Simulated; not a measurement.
EuN (Fm-3m); volume scaled by 0.82.

```
Eu N
1.0
     0.00000    2.34653    2.34653
     2.34653    0.00000    2.34653
     2.34653    2.34653    0.00000
Eu N
1 1
Cartesian
  0.0000 0.0000 0.0000
  2.3465 2.3465 2.3465
```

The reference geometry is a structure as deposited in COD; nothing is relaxed.

Settings: PBE, 11×11×11 k mesh, Fermi–Dirac smearing of 0.05 eV. PAW means the program on its default frozen-core files. Site moments are integrated in spheres about the atoms. Start moments (μB): Eu1 7.

The self-consistent cycle went as follows.

```tsv
iteration	Harris–Foulkes energy less the last (meV)	density residual (eV)	M (μB)	∫|m| (μB)
1	-2089.274	1.1e+01	6.0000	6.2710
2	-449.784	2.6e+00	6.0000	6.3964
3	31.660	8.6e-02	6.0006	6.5308
4	20.112	1.5e-02	6.0000	6.6042
5	6.787	1.3e-03	5.9999	6.6140
6	5.056	2.7e-03	6.0005	6.6365
7	0.367	5.3e-04	6.0008	6.6510
8	-0.340	2.5e-04	6.0011	6.6585
9	-1.081	2.7e-05	6.0014	6.6645
10	0.003	4.2e-07	6.0016	6.6660
11	0.000	3.3e-07	6.0016	6.6660
12	0.000	4.6e-10	6.0016	6.6660
13	0.000	3.2e-09	6.0016	6.6660
```

Site moments (μB): Eu1 5.97, N2 -0.33. Cell moment 6.00 μB.

Without U a semilocal functional puts the f levels too near the Fermi level, which can change moments and the order of magnetic states; site and cell moments are spin moments. Spin–orbit coupling is left out although heavy atoms are present. With open f shells a run can end in a state that isn't the lowest. None of this fixes the real material's magnetic order: only patterns that fit the cell were computed, at zero temperature, with a functional that can overstate moments.

Time and hardware: the run behind this (2 atoms in its input) took 2.8 s of wall time on one thread of AMD EPYC 9B45 (Zen 5), with a peak memory of 0.42 GiB. The command was `dft run input.yaml --threads 1 --pin off --max-ram 3072MiB --backend cpu --events-out ev --progress --plain --runs-dir out`. The host was shared, and the program was a development build.
